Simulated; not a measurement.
Input and command of a calculation (plane waves; scalar-relativistic PAW potentials unless the input names others):

```yaml
crystal:
  lattice:
    - [3.7308106621, 0.0, 0.0]
    - [0.0, 3.7308106621, 0.0]
    - [0.0, 0.0, 4.4291045642]
  atoms:
    - { symbol: Sn, position: [0.5, 0.0, 0.2599774288] }
    - { symbol: Sn, position: [0.0, 0.5, 0.7400225712] }
    - { symbol: O, position: [0.0, 0.0, 0.0] }
    - { symbol: O, position: [0.5, 0.5, 0.0] }
basis:
  ecutwfc: 420
kpoints:
  mp_grid: { grid: [12, 12, 10] }
hamiltonian:
  xc: pbe
  dispersion: d3bj
scf:
  occupations: { method: gaussian, width: 0.1 }
  max_iter: 80
output:
  forces: true
  eigenvalues: true
  stress: true
relax:
  adjacent_minimum: "off"
  f_tol: 0.01
  max_steps: 30
  cell: { stress_tol: 0.1, fix: [volume] }
accuracy: 2.5
```

```bash
dft run input.yaml --threads 1 --pin off --max-ram 2560MiB --backend cpu --events-out ev --progress --plain --runs-dir out
```

Q: Will this input run?

A: The program refuses it, because of a value of the wrong type (accuracy: not typed → 2.5). Without that key it is accepted.

Abridged log:
```
Error: YAML parse error: error: line 30 column 1: unknown variant `2.5`, expected one of low, medium, high
  --> <input>:30:1
   |
28 |   max_steps: 30
29 |   cell: { stress_tol: 0.1, fix: [volume] }
30 | accuracy: 2.5
   | ^ unknown variant `2.5`, expected one of low, medium, high
```